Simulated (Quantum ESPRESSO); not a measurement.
# TiAs (P6_3/mmc) in Quantum ESPRESSO: convergence with wavefunction cutoff

Aim: find how far wavefunction cutoff must go before the results for TiAs settle, at PBE. This setting moves, with any that are tied to it; all else stays.

All numbers are computed with Quantum ESPRESSO 7.5; they aren't measurements. Logs are shortened: lines on timing, memory, paths and dates and some standing lists are left out, and cuts for length are marked.

## (1) The crystal as given

Symmetry: P6_3/mmc, No. 194, hexagonal system. Conventional cell: a = 3.680 Å, b = 3.680 Å, c = 6.024 Å, α = 90.00°, β = 90.00°, γ = 120.00°. As (site symmetry -6m2) is surrounded by 6 Ti at 2.60 Å. Around Ti (site symmetry -3m) lie 6 As at 2.60 Å.

The cell is a database's computed one.

## (2) With wavefunction cutoff 34 Ry

pw.in

```
&CONTROL
  calculation = 'scf'
  prefix = 'pwscf'
  outdir = './tmp'
  pseudo_dir = './pseudo'
  tprnfor = .true.
  tstress = .true.
  disk_io = 'nowf'
/
&SYSTEM
  ibrav = 0
  nat = 4
  ntyp = 2
  ecutwfc = 34
  nbnd = 37
  occupations = 'smearing'
  smearing = 'fd'
  degauss = 0.00999582
/
&ELECTRONS
  conv_thr = 8d-10
  electron_maxstep = 120
  mixing_beta = 0.5
/
ATOMIC_SPECIES
As    74.9216 As.upf
Ti    47.8670 Ti.upf
CELL_PARAMETERS angstrom
   3.6801875022    0.0000000000    0.0000000000
  -1.8400937511    3.1871358676    0.0000000000
   0.0000000000    0.0000000000    6.0236670400
ATOMIC_POSITIONS crystal
As     0.3333333333    0.6666666667    0.2500000000
As     0.6666666667    0.3333333333    0.7500000000
Ti     0.0000000000    0.0000000000    0.0000000000
Ti     0.0000000000    0.0000000000    0.5000000000
K_POINTS automatic
8 8 5 0 0 0
```

Potentials or basis: unnamed-code NC SR PBE.

On the command line:

```bash
$ OMP_NUM_THREADS=1 pw.x -in pw.in > pw.out
```

pw.out:

```text
[... set-up lines left out ...]
     Self-consistent Calculation

     iteration #  1     ecut=    34.00 Ry     beta= 0.50
     Davidson diagonalization with overlap
     ethr =  1.00E-02,  avg # of iterations =  4.8

     negative rho (up, down):  1.871E-03 0.000E+00

     total energy              =    -642.37213190 Ry
     estimated scf accuracy    <       5.66636980 Ry

     iteration #  2     ecut=    34.00 Ry     beta= 0.50
     Davidson diagonalization with overlap
     ethr =  1.00E-02,  avg # of iterations =  2.0

     total energy              =    -642.32100606 Ry
     estimated scf accuracy    <       0.77185254 Ry

     iteration #  3     ecut=    34.00 Ry     beta= 0.50
     Davidson diagonalization with overlap
     ethr =  1.43E-03,  avg # of iterations =  2.0

     total energy              =    -642.38658228 Ry
     estimated scf accuracy    <       0.05237166 Ry

     iteration #  4     ecut=    34.00 Ry     beta= 0.50
     Davidson diagonalization with overlap
     ethr =  9.70E-05,  avg # of iterations =  4.4
[... 36 lines left out ...]
     total energy              =    -642.39299677 Ry
     estimated scf accuracy    <       0.00000002 Ry

     iteration # 10     ecut=    34.00 Ry     beta= 0.50
     Davidson diagonalization with overlap
     ethr =  2.84E-11,  avg # of iterations =  3.0

     total energy              =    -642.39299677 Ry
     estimated scf accuracy    <          3.7E-09 Ry

     iteration # 11     ecut=    34.00 Ry     beta= 0.50
     Davidson diagonalization with overlap
     ethr =  6.91E-12,  avg # of iterations =  2.0

     End of self-consistent calculation

          k = 0.0000 0.0000 0.0000 (  1617 PWs)   bands (ev):

   -47.0101 -46.9033 -23.6685 -23.6685 -23.6197 -23.6197 -23.5509 -23.3564
   -21.7765 -21.7476 -21.7476 -20.8091 -20.8091 -20.5206 -20.5206 -20.3480
   -20.3480 -20.2403   0.5720   2.4169   7.8423  11.2087  11.2087  13.1686
    14.3776  14.4086  14.4086  14.8322  14.8322  15.1042  15.1042  16.5495
    16.5495  18.2009  18.4757  18.8157  20.5187

          k = 0.0000 0.0000 0.1222 (  1617 PWs)   bands (ev):

   -46.9660 -46.9548 -23.6640 -23.6640 -23.6421 -23.6421 -23.5374 -23.3700
   -21.5367 -21.1703 -21.1703 -21.1140 -21.0542 -21.0542 -20.7079 -20.7079
   -20.3682 -20.3682   0.7016   2.1580   8.3170  11.3719  11.3719  12.5233
    13.5315  13.5315  14.3615  14.8746  14.8746  15.6396  15.6396  17.1304
    17.1304  17.1786  19.3094  19.3209  20.2266

          k = 0.0000 0.0000 0.2444 (  1605 PWs)   bands (ev):
[... 65 lines left out ...]
   -46.9477 -46.9283 -23.6666 -23.6549 -23.6489 -23.6480 -23.5335 -23.3644
   -21.7076 -21.2685 -21.2365 -20.8254 -20.4915 -20.3819 -20.2303 -20.1227
   -20.1007 -19.8833   1.9342   2.4631   8.6996   9.3637  10.5496  11.3530
    11.4583  12.1814  13.2953  15.3357  16.2065  16.3086  16.5001  17.0978
    17.3932  18.0102  18.7723  19.5425  19.7240

          k = 0.0000 0.4330 0.2444 (  1603 PWs)   bands (ev):

   -46.9542 -46.9309 -23.6685 -23.6569 -23.6519 -23.6459 -23.4801 -23.4216
   -21.5058 -21.4703 -21.0432 -20.9698 -20.5934 -20.5621 -20.3606 -20.2065
   -20.1268 -20.0653   2.0964   2.2999   8.7007   8.9398  11.1474  11.5110
    11.5839  11.8872  13.9061  14.6397  16.1882  16.3745  16.5471  16.9999
    17.7541  18.0442  18.4759  18.6990  19.3642

          k = 0.0000-0.5774 0.0000 (  1578 PWs)   bands (ev):

   -46.9120 -46.9109 -23.6700 -23.6467 -23.6466 -23.6451 -23.5485 -23.3279
   -21.5034 -20.8343 -20.6152 -20.5060 -20.3778 -19.9550 -19.8980 -19.7993
   -19.7440 -19.2826   2.3430   2.3871   8.1542   9.9880  10.4878  10.6789
    11.2280  12.2199  12.9518  15.5333  16.4778  16.5316  16.7486  17.1118
    17.3546  18.0274  18.8738  19.6328  20.7716

          k = 0.0000-0.5774 0.1222 (  1586 PWs)   bands (ev):

   -46.9232 -46.9197 -23.6702 -23.6534 -23.6531 -23.6459 -23.5307 -23.3531
   -21.4210 -21.0719 -20.8255 -20.6011 -20.4420 -20.1391 -20.1080 -19.9350
   -19.6552 -19.5841   2.3534   2.3897   8.1696   9.3451  10.8374  11.0657
    11.2868  12.1091  13.2035  15.3191  16.4442  16.5765  16.6865  17.1265
    17.3032  18.0985  18.2457  19.5956  19.8934

          k = 0.0000-0.5774 0.2444 (  1594 PWs)   bands (ev):

   -46.9409 -46.9255 -23.6607 -23.6582 -23.6530 -23.6514 -23.4791 -23.4201
   -21.5793 -21.5783 -21.0427 -20.5815 -20.5731 -20.5022 -20.0295 -19.8019
   -19.8012 -19.7081   2.3751   2.3911   8.3122   8.6935  11.1822  11.3752
    11.5014  11.8207  13.8057  14.6922  16.6209  16.6394  16.6859  17.0672
    17.5233  18.0503  18.2229  18.4017  19.6000

          k = 0.1250 0.2165 0.0000 (  1599 PWs)   bands (ev):

   -46.9540 -46.9193 -23.6609 -23.6561 -23.6378 -23.6334 -23.5533 -23.3277
   -21.2483 -20.9925 -20.8722 -20.8703 -20.7287 -20.5118 -20.3762 -20.1530
   -20.1276 -19.9392   1.0803   2.4873   8.5284  10.5308  11.1389  11.2904
    12.4826  12.5155  13.6900  15.6166  15.8782  15.9304  16.0064  16.8782
    18.2460  18.4788  18.5681  18.6242  21.0278

          k = 0.1250 0.2165 0.1222 (  1606 PWs)   bands (ev):

   -46.9661 -46.9263 -23.6641 -23.6544 -23.6409 -23.6396 -23.5314 -23.3637
   -21.4935 -21.4114 -21.3049 -20.8839 -20.7624 -20.6375 -20.5339 -20.4066
   -20.1446 -19.7870   1.1879   2.3146   8.7850  10.7342  10.8663  11.3484
    12.1993  12.3975  14.1322  15.2384  15.6153  15.9470  16.1222  17.2494
    17.5210  17.8741  18.5699  19.0598  21.4975
[... 91 lines left out ...]
   -46.9408 -46.9148 -23.6719 -23.6653 -23.6515 -23.6416 -23.5256 -23.3514
   -21.0579 -20.7881 -20.6571 -20.6566 -20.5288 -20.4650 -20.4517 -20.1105
   -20.0395 -19.9091   2.4792   2.5045   8.7206   9.4377   9.7865  10.9236
    10.9630  11.1237  14.8716  15.5726  15.8110  16.3050  16.6670  16.6728
    17.2525  18.0018  18.7624  18.9087  20.5916

          k = 0.2500 0.5774 0.2444 (  1586 PWs)   bands (ev):

   -46.9208 -46.9206 -23.6594 -23.6557 -23.6523 -23.6463 -23.4772 -23.4135
   -21.1233 -20.9936 -20.8049 -20.5308 -20.3871 -20.2327 -19.9494 -19.8978
   -19.8187 -19.6968   2.4916   2.5015   8.8964   9.1139   9.9329  10.4322
    11.3406  11.3793  14.9858  15.2181  15.9031  16.3330  16.7382  16.9372
    17.2485  17.5789  19.5801  19.6476  20.7867

     the Fermi energy is    14.8016 ev

!    total energy              =    -642.39299677 Ry
     estimated scf accuracy    <          4.3E-11 Ry
     smearing contrib. (-TS)   =      -0.00980386 Ry
     internal energy E=F+TS    =    -642.38319291 Ry

     The total energy is F=E-TS. E is the sum of the following terms:
     one-electron contribution =    -238.27004587 Ry
     hartree contribution      =     141.66281655 Ry
     xc contribution           =    -124.02584209 Ry
     ewald contribution        =    -421.75012151 Ry

     convergence has been achieved in  11 iterations

     Forces acting on atoms (cartesian axes, Ry/au):

     atom    1 type  1   force =    -0.00000000   -0.00000000    0.00000000
     atom    2 type  1   force =    -0.00000000   -0.00000000    0.00000000
     atom    3 type  2   force =     0.00000000   -0.00000000    0.00000000
     atom    4 type  2   force =     0.00000000    0.00000000    0.00000000

     Total force =     0.000000     Total SCF correction =     0.000000

     Computing stress (Cartesian axis) and pressure

          total   stress  (Ry/bohr**3)                   (kbar)     P=   -15699.94
  -0.10664172  -0.00000000   0.00000000       -15687.54       -0.00        0.00
  -0.00000000  -0.10664172   0.00000000           -0.00   -15687.54        0.00
   0.00000000   0.00000000  -0.10689464            0.00        0.00   -15724.74

=------------------------------------------------------------------------------=
   JOB DONE.
=------------------------------------------------------------------------------=
```

Run time: 28 s. Hardware: 1 thread of Arm Neoverse V2, shared host; peak memory 0.06 GiB.

Results:

```
Free energy            : -8740.2020 eV
Pressure               : -1570.0 GPa
Band gap on the k mesh : none (metal or under the smearing width)
```

## (3) With wavefunction cutoff 42 Ry

pw.in, as its differences from that of step 2:

```diff
@@ -13,3 +13,3 @@
   ntyp = 2
-  ecutwfc = 34
+  ecutwfc = 42
   nbnd = 37
```

Potentials or basis: unnamed-code NC SR PBE.

On the command line:

```bash
$ OMP_NUM_THREADS=1 pw.x -in pw.in > pw.out
```

Run time: 37 s. Hardware: 1 thread of Arm Neoverse V2, shared host; peak memory 0.08 GiB.

Results:

| Quantity | Value |
| --- | --- |
| Free energy | -8911.3877 eV |
| Pressure | -887.3 GPa |
| Band gap on the k mesh | none (metal or under the smearing width) |

## (4) With wavefunction cutoff 51 Ry

pw.in, as its differences from that of step 3:

```diff
@@ -13,3 +13,3 @@
   ntyp = 2
-  ecutwfc = 42
+  ecutwfc = 51
   nbnd = 37
```

On the command line:

```bash
$ OMP_NUM_THREADS=1 pw.x -in pw.in > pw.out
```

It took 48 s on 1 thread of Arm Neoverse V2, shared host; peak memory 0.1 GiB.

Results:

- Free energy: -8988.0582 eV
- Pressure: -338.7 GPa
- Band gap on the k mesh: none (metal or under the smearing width)

## (5) With wavefunction cutoff 59 Ry

pw.in, as its differences from that of step 4:

```diff
@@ -13,3 +13,3 @@
   ntyp = 2
-  ecutwfc = 51
+  ecutwfc = 59
   nbnd = 37
```

On the command line:

```bash
$ OMP_NUM_THREADS=1 pw.x -in pw.in > pw.out
```

Wall time 65 s (1 thread of Arm Neoverse V2, shared host); peak memory 0.12 GiB.

What came out:

| Quantity | Value |
| --- | --- |
| Free energy | -9007.8980 eV |
| Pressure | -98.7 GPa |
| Band gap on the k mesh | none (metal or under the smearing width) |

## (6) With wavefunction cutoff 68 Ry

pw.in, as its differences from that of step 5:

```diff
@@ -13,3 +13,3 @@
   ntyp = 2
-  ecutwfc = 59
+  ecutwfc = 68
   nbnd = 37
```

Potentials or basis: unnamed-code NC SR PBE.

On the command line:

```bash
$ OMP_NUM_THREADS=1 pw.x -in pw.in > pw.out
```

Wall time 77 s (1 thread of Arm Neoverse V2, shared host); peak memory 0.14 GiB.

It converged, with:

```
Free energy            : -9012.3889 eV
Pressure               : -13.6 GPa
Band gap on the k mesh : none (metal or under the smearing width)
```

## (7) With wavefunction cutoff 76 Ry

pw.in, as its differences from that of step 6:

```diff
@@ -13,3 +13,3 @@
   ntyp = 2
-  ecutwfc = 68
+  ecutwfc = 76
   nbnd = 37
```

On the command line:

```bash
$ OMP_NUM_THREADS=1 pw.x -in pw.in > pw.out
```

Wall time 85 s (1 thread of Arm Neoverse V2, shared host); peak memory 0.16 GiB.

The run converged. Its results:

| Quantity | Value |
| --- | --- |
| Free energy | -9012.8409 eV |
| Pressure | 0.0 GPa |
| Band gap on the k mesh | none (metal or under the smearing width) |

## (8) With wavefunction cutoff 85 Ry

pw.in, as its differences from that of step 7:

```diff
@@ -13,3 +13,3 @@
   ntyp = 2
-  ecutwfc = 76
+  ecutwfc = 85
   nbnd = 37
```

On the command line:

```bash
$ OMP_NUM_THREADS=1 pw.x -in pw.in > pw.out
```

It took 2.1 min on 1 thread of Arm Neoverse V2, shared host; peak memory 0.19 GiB.

It converged, with:

* Free energy: -9012.8661 eV
* Pressure: 1.3 GPa
* Band gap on the k mesh: none (metal or under the smearing width)

## (9) With wavefunction cutoff 102 Ry

pw.in, as its differences from that of step 8:

```diff
@@ -13,3 +13,3 @@
   ntyp = 2
-  ecutwfc = 85
+  ecutwfc = 102
   nbnd = 37
```

Potentials or basis: unnamed-code NC SR PBE.

On the command line:

```bash
$ OMP_NUM_THREADS=1 pw.x -in pw.in > pw.out
```

It took 2.5 min on 1 thread of Arm Neoverse V2, shared host; peak memory 0.24 GiB.

The run converged. Its results:

| Item | Value |
| --- | --- |
| Free energy | -9012.8675 eV |
| Pressure | 1.3 GPa |
| Band gap on the k mesh | none (metal or under the smearing width) |

## (10) With wavefunction cutoff 128 Ry

pw.in, as its differences from that of step 9:

```diff
@@ -13,3 +13,3 @@
   ntyp = 2
-  ecutwfc = 102
+  ecutwfc = 128
   nbnd = 37
```

On the command line:

```bash
$ OMP_NUM_THREADS=1 pw.x -in pw.in > pw.out
```

It took 4.3 min on 1 thread of Arm Neoverse V2, shared host; peak memory 0.34 GiB.

It converged, with:

* Free energy: -9012.8689 eV
* Pressure: 1.3 GPa
* Band gap on the k mesh: none (metal or under the smearing width)

## (11) The series at a glance

```tsv
wavefunction cutoff	energy less the tightest run, at zero smearing (meV/atom)	pressure (GPa)	SCF cycles	CPU time (s)	peak memory (GiB)
34 Ry	68160.61	-1569.99	11	28	0.06
42 Ry	25368.98	-887.30	10	37	0.08
51 Ry	6201.92	-338.69	11	48	0.1
59 Ry	1242.54	-98.68	9	65	0.12
68 Ry	119.96	-13.63	9	77	0.14
76 Ry	6.97	-0.01	9	85	0.16
85 Ry	0.69	1.29	9	120	0.19
102 Ry	0.34	1.29	9	150	0.24
128 Ry	0.00	1.29	9	260	0.34
```

Against the tightest run, the energy stays within 1 meV/atom from 85 Ry on; the pressure stays within 0.1 GPa from 85 Ry on. The tightest run that finished is the yardstick and may itself not be fully converged.
